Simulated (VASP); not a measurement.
# NbH2 (Fm-3m) in VASP: notebook

One crystal, NbH2, is run at these levels: PBE; tasks: single point, relaxation of cell and atoms.

All numbers are computed with VASP 6.6.1; they aren't measurements. Logs are shortened: lines on timing, memory, paths and dates and some standing lists are left out, and cuts for length are marked.

### Step 1. Starting point

Symmetry: Fm-3m, No. 225, cubic system. The conventional cell has a = 4.563 Å, b = 4.563 Å, c = 4.563 Å, α = 90.00°, β = 90.00°, γ = 90.00°. Nb (site symmetry m-3m) has 8 H at 1.98 Å as nearest neighbours. H (site symmetry -43m) has 4 Nb at 1.98 Å as nearest neighbours.

### Step 2. Single point, PBE

Contents of INCAR:

```
ALGO     = Fast           # electronic algorithm
EDIFF    = 1E-6           # SCF threshold, eV
ENCUT    = 520            # plane-wave cutoff, eV
GGA      = PE             # functional
ISIF     = 2              # what is computed and relaxed
ISMEAR   = 0              # smearing method
LASPH    = True           # aspherical terms in the spheres
LCHARG   = False          # write CHGCAR
LREAL    = False          # projectors in reciprocal space
LWAVE    = False          # write WAVECAR
NBANDS   = 14             # bands
NELM     = 100            # most SCF steps
PREC     = Accurate       # precision mode
SIGMA    = 0.1            # smearing width, eV
```

Contents of KPOINTS:

```
k-points
0
Gamma
  6 6 6
```

Contents of POSCAR:

```
NbH2
1.0
    0.0000000000      2.2815000000      2.2815000000
    2.2815000000      0.0000000000      2.2815000000
    2.2815000000      2.2815000000      0.0000000000
Nb H
1 2
Direct
    0.0000000000      0.0000000000      0.0000000000
    0.2500000000      0.2500000000      0.2500000000
    0.7500000000      0.7500000000      0.7500000000
```

Potentials or basis: VASP PAW PBE potentials, release 64 (Nb_sv, H).

Run with:

```bash
$ cat potpaw_PBE.64/Nb_sv/POTCAR potpaw_PBE.64/H/POTCAR > POTCAR
$ mpirun -np 1 vasp_std > vasp.out
```

OUTCAR:

```text
EDIFF = 1E-6
   ENCUT = 520
   GGA = PE
   ISIF = 2
   ISMEAR = 0
   LASPH = True
   LREAL = False
   NELM = 100
   PREC = Accurate

 ion  position               nearest neighbor table
   1  0.000  0.000  0.000-
   2  0.250  0.250  0.250-
   3  0.750  0.750  0.750-

  LATTYP: Found a face centered cubic cell.
 ALAT       =     4.5630000000

  Lattice vectors:

 A1 = (   0.0000000000,   2.2815000000,   2.2815000000)
 A2 = (   2.2815000000,   0.0000000000,   2.2815000000)
 A3 = (   2.2815000000,   2.2815000000,   0.0000000000)

Analysis of symmetry for initial positions (statically):
=====================================================================
 Subroutine PRICEL returns:
 Original cell was already a primitive cell.

 Routine SETGRP: Setting up the symmetry group for a
 face centered cubic supercell.

 Subroutine GETGRP returns: Found 48 space group operations
 (whereof 48 operations were pure point group operations)
 out of a pool of 48 trial point group operations.

The static configuration has the point symmetry O_h .

Analysis of symmetry for dynamics (positions and initial velocities):
=====================================================================
 Subroutine PRICEL returns:
 Original cell was already a primitive cell.

 Routine SETGRP: Setting up the symmetry group for a
 face centered cubic supercell.

 Subroutine GETGRP returns: Found 48 space group operations
 (whereof 48 operations were pure point group operations)
 out of a pool of 48 trial point group operations.

The dynamic configuration has the point symmetry O_h .

 Subroutine INISYM returns: Found 48 space group operations
 (whereof 48 operations are pure point group operations),
 and found     1 'primitive' translations

----------------------------------------------------------------------------------------

                                     Primitive cell

  volume of cell :      23.7515

  direct lattice vectors                    reciprocal lattice vectors
     0.000000000  2.281500000  2.281500000    -0.219154065  0.219154065  0.219154065
     2.281500000  0.000000000  2.281500000     0.219154065 -0.219154065  0.219154065
     2.281500000  2.281500000  0.000000000     0.219154065  0.219154065 -0.219154065

  length of vectors
[... 84 lines left out ...]
   TEBEG  =    0.0;   TEEND  =   0.0 temperature during run
   PSTRESS=    0.0 pullay stress
   NELECT =      15.0000    total number of electrons
   NUPDOWN=      -1.0000    fix difference up-down
   EMIN   =  10.00;   EMAX   =-10.00  energy-range for DOS
   EFERMI =   0.00;   METHOD = LEGACY
   ISMEAR =     0;   SIGMA  =   0.10  broadening in eV -4-tet -1-fermi 0-gaus
   EFERMI_NEDOS =   21; number of points for ismear=-14 and -15
   IALGO  =     68    algorithm
   IMIX   =      4    mixing-type and parameters
     AMIX     =   0.40;   BMIX     =  1.00
     AMIX_MAG =   1.60;   BMIX_MAG =  1.00
  volume/ion in A,a.u.               =       7.92        53.43
  Fermi-wavevector in a.u.,A,eV,Ry     =   1.404564  2.654241 26.841563  1.972799
  Thomas-Fermi vector in A             =   2.527113
   LORBIT       =      0    0 simple, 1 ext, 2 COOP (PROOUT), +10 PAW based schemes
   GGA     = PE    functional components
   LHFCALC =     F    Hartree Fock is set to
   AEXX    =    0.0000 exact exchange contribution
   IVDW    =     0    specifies the selected vdW correction
   LEPSILON=     F    determine dielectric tensor
   LRPA    =     F    only Hartree local field effects (RPA)
 non-spin polarized calculation
 RMM-DIIS sequential band-by-band and
 Gauss-broadening in eV      SIGMA  =   0.10
  energy-cutoff  :      520.00
  volume of cell :       23.75
 maximum number of plane-waves:       650
   NGX = 11   NGY = 11   NGZ = 11

 number of electron      15.0000000 magnetization

 Free energy of the ion-electron system (eV)
  ---------------------------------------------------
  ext. energy  EPLUGINS =         0.00000000
  ---------------------------------------------------
  free energy    TOTEN  =       -17.75951472 eV

  energy without entropy =      -17.75546675  energy(sigma->0) =      -17.75749074

 E-fermi :   9.7254     XC(G=0): -12.0193

 val. band max:        9.6558082507   @ k =   0.3333   0.1667   0.0000
 cond. band min:      10.0000459733   @ k =   0.1667   0.1667   0.0000
 fundamental gap:      0.3442377226
 Fermi energy:         9.7254275082

 k-point     1 :       0.0000    0.0000    0.0000
  band No.  band energies     occupation
      1     -45.4718      2.00000
      2     -21.2410      2.00000
      3     -21.2410      2.00000
      4     -21.2410      2.00000
      5      -0.7291      2.00000
      6       8.6288      2.00000
      7       8.6288      2.00000
      8       8.6288      2.00000
      9       8.7511      2.00000
     10      11.2226      0.00000
     11      11.2226      0.00000
     12      22.1583      0.00000
     13      23.3377      0.00000
     14      23.3377      0.00000
[... 241 lines left out ...]
      1     -45.3597      2.00000
      2     -21.7973      2.00000
      3     -21.5792      2.00000
      4     -21.4724      2.00000
      5       2.9568      2.00000
      6       4.1580      2.00000
      7       6.4302      2.00000
      8      10.9699      0.00000
      9      12.8311      0.00000
     10      13.8362      0.00000
     11      15.8278      0.00000
     12      16.4702      0.00000
     13      19.4650      0.00000
     14      21.6936      0.00000

------------------------ aborting loop because EDIFF is reached ----------------------------------------

  FORCE on cell =-STRESS in cart. coord.  units (eV):
  Direction    XX          YY          ZZ          XY          YZ          ZX
  --------------------------------------------------------------------------------------
  -------------------------------------------------------------------------------------
  Total       -0.1630487     -0.1630487     -0.1630487      0.0000000      0.0000000     -0.0000000
  in kB      -10.9985796    -10.9985796    -10.9985796      0.0000000      0.0000000     -0.0000000
  external PRESSURE =     -10.9985796 kB  Pullay stress =       0.0000000 kB

 VOLUME and BASIS-vectors are now :
 -----------------------------------------------------------------------------
  energy-cutoff  :      520.00
  volume of cell :       23.75
      direct lattice vectors                 reciprocal lattice vectors
     0.000000000  2.281500000  2.281500000    -0.219154065  0.219154065  0.219154065
     2.281500000  0.000000000  2.281500000     0.219154065 -0.219154065  0.219154065
     2.281500000  2.281500000  0.000000000     0.219154065  0.219154065 -0.219154065

 POSITION                                       TOTAL-FORCE (eV/Angst)
 -----------------------------------------------------------------------------------
      0.00000      0.00000      0.00000        -0.000000     -0.000000     -0.000000
      1.14075      1.14075      1.14075        -0.000000      0.000000     -0.000000
      3.42225      3.42225      3.42225         0.000000      0.000000      0.000000
 -----------------------------------------------------------------------------------
    total drift:                               -0.000000      0.000000      0.000000

  FREE ENERGIE OF THE ION-ELECTRON SYSTEM (eV)
  ---------------------------------------------------
  free  energy   TOTEN  =       -17.7595147248 eV

  energy  without entropy=      -17.7554667500  energy(sigma->0) =      -17.75749074
```

OSZICAR:

```text
N       E                     dE             d eps       ncg     rms          rms(c)
DAV:   1     0.115669395792E+03    0.11567E+03   -0.79987E+03   448   0.106E+03
DAV:   2    -0.149078477981E+02   -0.13058E+03   -0.12346E+03   556   0.366E+02
DAV:   3    -0.190059245652E+02   -0.40981E+01   -0.39945E+01   656   0.592E+01
DAV:   4    -0.191876977204E+02   -0.18177E+00   -0.18151E+00   590   0.114E+01
DAV:   5    -0.191924798529E+02   -0.47821E-02   -0.47808E-02   670   0.180E+00    0.927E+00
RMM:   6    -0.179001411667E+02    0.12923E+01   -0.12772E+00   536   0.967E+00    0.279E+00
RMM:   7    -0.177509270908E+02    0.14921E+00   -0.73196E-01   576   0.556E+00    0.710E-01
RMM:   8    -0.177545945371E+02   -0.36674E-02   -0.93259E-02   601   0.271E+00    0.441E-01
RMM:   9    -0.177581711962E+02   -0.35767E-02   -0.28511E-02   636   0.134E+00    0.269E-01
RMM:  10    -0.177592948616E+02   -0.11237E-02   -0.11965E-02   649   0.905E-01    0.195E-01
RMM:  11    -0.177594857925E+02   -0.19093E-03   -0.31318E-03   711   0.421E-01    0.141E-01
RMM:  12    -0.177595419277E+02   -0.56135E-04   -0.98828E-04   716   0.220E-01    0.118E-01
RMM:  13    -0.177594896760E+02    0.52252E-04   -0.51064E-04   629   0.194E-01    0.158E-02
RMM:  14    -0.177595048264E+02   -0.15150E-04   -0.14156E-04   676   0.104E-01    0.229E-02
RMM:  15    -0.177595092675E+02   -0.44411E-05   -0.49309E-05   621   0.407E-02    0.938E-03
RMM:  16    -0.177595128815E+02   -0.36140E-05   -0.23896E-05   541   0.295E-02    0.628E-03
RMM:  17    -0.177595139488E+02   -0.10673E-05   -0.93467E-06   474   0.167E-02    0.297E-03
RMM:  18    -0.177595147248E+02   -0.77599E-06   -0.52240E-06   438   0.970E-03
   1 F= -.17759515E+02 E0= -.17757491E+02  d E =-.404797E-02
```

It took 6.7 s on 1 thread of Intel Xeon Platinum 8559C (Emerald Rapids), shared host; peak memory 0.13 GiB.

Results:

| Property | Result |
| --- | --- |
| Free energy | -17.7595 eV |
| Pressure | -1.1 GPa |
| Band gap on the k mesh | none (metal or under the smearing width) |

Caveat: the k mesh is coarse (spacing up to 0.40 Å⁻¹), so the values aren't converged.

(Part 1 of 2 ends here.)
